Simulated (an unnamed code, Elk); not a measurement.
**Band table of KCl**

```
K Cl
1.0
     0.00000    3.16659    3.16659
     3.16659    0.00000    3.16659
     3.16659    3.16659    0.00000
K Cl
1 1
Direct
  0.00000 0.00000 0.00000
  0.50000 0.50000 0.50000
```

Atoms are numbered in the order listed.

Structure: COD 9003114, as refined from experiment and not relaxed. The listed cell was then made from it by scaling, straining or moving an atom.

Method: DFT, PBE, all-electron APW+lo, Dirac cores, scalar-relativistic bands (Elk 11.2.3 with local patches).

The runs use a Γ-centred 7×7×7 k mesh, Fermi–Dirac smearing of 0.0272 eV, R·Kmax = 8 on the mean sphere radius, lmax = 10, no spin polarisation; local orbitals for empty d or f shells were added to the species files; the unnamed code's LAPW agrees with Elk's plain run of this crystal within 0.15 eV in the gap (where the two part, Elk's levels and gaps are left out).

Path points, in fractions of the reciprocal vectors: Γ (0.000, 0.000, 0.000), X (0.500, 0.000, 0.500), U (0.625, 0.250, 0.625), K (0.375, 0.375, 0.750), L (0.500, 0.500, 0.500), W (0.500, 0.250, 0.750). Levels in eV from the valence-band top; bands 2 to 14, counted from the lowest band of the run. The gap is 5.15 eV, direct at Γ.

```
# k(1/Å) point b2 b3 b4 b5 b6 b7 b8 b9 b10 b11 b12 b13 b14
0.000 Γ -12.10 -10.68 -10.68 -10.68 0.00 0.00 0.00 5.15 8.38 8.38 8.38 9.22 9.22
0.142 - -12.11 -10.68 -10.68 -10.66 -0.10 -0.01 -0.01 5.31 8.23 8.51 8.51 9.26 9.36
0.283 - -12.14 -10.69 -10.69 -10.62 -0.31 -0.05 -0.05 5.73 7.88 8.88 8.88 9.37 9.73
0.425 - -12.15 -10.70 -10.70 -10.60 -0.53 -0.10 -0.10 6.29 7.47 9.47 9.47 9.54 10.22
0.567 - -12.13 -10.71 -10.71 -10.63 -0.66 -0.15 -0.15 6.89 7.09 9.75 10.19 10.19 10.54
0.709 - -12.09 -10.72 -10.72 -10.70 -0.68 -0.19 -0.19 6.81 7.51 9.95 10.45 10.93 10.93
0.850 - -12.03 -10.78 -10.73 -10.73 -0.66 -0.21 -0.21 6.63 8.04 10.11 10.12 10.78 11.43
0.992 X -12.01 -10.81 -10.73 -10.73 -0.64 -0.22 -0.22 6.57 8.27 9.98 10.16 10.52 11.56
1.109 - -12.02 -10.81 -10.73 -10.72 -0.63 -0.26 -0.23 6.66 8.39 9.81 10.24 10.46 11.50
1.226 - -12.06 -10.80 -10.72 -10.68 -0.60 -0.38 -0.25 6.92 8.72 9.44 10.27 10.46 11.32
1.343 U -12.10 -10.79 -10.72 -10.63 -0.55 -0.53 -0.28 7.29 9.03 9.22 10.01 10.82 11.02
1.464 - -12.12 -10.78 -10.72 -10.61 -0.59 -0.50 -0.30 7.48 8.72 9.41 9.93 11.01 11.09
1.586 - -12.13 -10.76 -10.74 -10.59 -0.62 -0.45 -0.35 7.82 8.28 9.52 9.88 11.22 11.44
1.707 - -12.13 -10.76 -10.74 -10.59 -0.62 -0.45 -0.35 7.82 8.28 9.52 9.88 11.22 11.44
1.829 - -12.12 -10.78 -10.72 -10.61 -0.59 -0.50 -0.30 7.48 8.72 9.41 9.93 11.01 11.09
1.950 K -12.10 -10.79 -10.72 -10.63 -0.55 -0.53 -0.28 7.29 9.03 9.22 10.01 10.82 11.02
2.082 - -12.15 -10.77 -10.70 -10.57 -0.68 -0.47 -0.30 7.70 8.60 9.62 9.98 10.58 11.34
2.213 - -12.19 -10.75 -10.69 -10.54 -0.77 -0.38 -0.31 7.79 8.27 9.64 10.09 10.43 11.69
2.345 - -12.20 -10.73 -10.69 -10.52 -0.77 -0.28 -0.28 7.41 8.06 9.61 9.88 10.34 11.21
2.477 - -12.20 -10.71 -10.68 -10.54 -0.67 -0.23 -0.19 6.83 7.98 9.19 9.83 9.90 10.60
2.608 - -12.17 -10.70 -10.68 -10.58 -0.48 -0.16 -0.11 6.22 8.02 8.84 9.29 9.67 10.04
2.740 - -12.14 -10.69 -10.68 -10.63 -0.26 -0.08 -0.05 5.68 8.15 8.59 8.81 9.44 9.60
2.871 - -12.11 -10.68 -10.68 -10.66 -0.08 -0.02 -0.01 5.29 8.31 8.43 8.49 9.28 9.32
3.003 Γ -12.10 -10.68 -10.68 -10.68 0.00 0.00 0.00 5.15 8.38 8.38 8.38 9.22 9.22
3.146 - -12.11 -10.68 -10.68 -10.66 -0.09 -0.02 -0.02 5.32 8.32 8.46 8.46 9.31 9.31
3.289 - -12.15 -10.68 -10.68 -10.62 -0.30 -0.08 -0.08 5.77 8.21 8.71 8.71 9.57 9.57
3.432 - -12.19 -10.68 -10.68 -10.56 -0.56 -0.16 -0.16 6.39 8.16 9.11 9.11 9.98 9.98
3.575 - -12.24 -10.69 -10.69 -10.51 -0.80 -0.24 -0.24 7.00 8.24 9.62 9.62 10.48 10.48
3.719 - -12.26 -10.69 -10.69 -10.47 -0.96 -0.29 -0.29 7.41 8.44 10.17 10.17 10.97 10.97
3.862 L -12.28 -10.69 -10.69 -10.45 -1.01 -0.31 -0.31 7.55 8.55 10.46 10.46 11.29 11.29
3.979 - -12.26 -10.69 -10.69 -10.47 -0.99 -0.32 -0.31 7.59 8.52 10.39 10.45 11.02 11.38
4.096 - -12.24 -10.71 -10.70 -10.50 -0.92 -0.35 -0.31 7.69 8.44 10.25 10.32 10.76 11.57
4.213 - -12.19 -10.73 -10.71 -10.54 -0.81 -0.39 -0.32 7.82 8.31 9.97 10.09 10.85 11.66
4.330 - -12.15 -10.75 -10.73 -10.57 -0.69 -0.42 -0.34 7.93 8.17 9.65 9.94 11.10 11.62
4.446 - -12.11 -10.77 -10.76 -10.59 -0.57 -0.45 -0.39 8.00 8.06 9.45 9.83 11.41 11.60
4.563 W -12.10 -10.77 -10.77 -10.60 -0.47 -0.46 -0.46 8.02 8.02 9.37 9.79 11.58 11.59
4.687 - -12.08 -10.79 -10.76 -10.62 -0.53 -0.43 -0.38 7.44 8.67 9.12 9.99 11.03 11.58
4.811 - -12.05 -10.80 -10.74 -10.66 -0.59 -0.34 -0.30 6.97 8.73 9.29 10.26 10.53 11.57
4.935 - -12.02 -10.81 -10.73 -10.71 -0.63 -0.26 -0.24 6.67 8.40 9.78 10.25 10.45 11.56
5.059 X -12.01 -10.81 -10.73 -10.73 -0.64 -0.22 -0.22 6.57 8.27 9.98 10.16 10.52 11.56
```

Wall times with 2 atoms in the input: unnamed code, 11 s, on one thread. The times give a sense of scale. The hosts were shared with other jobs. The unnamed code was a development build.
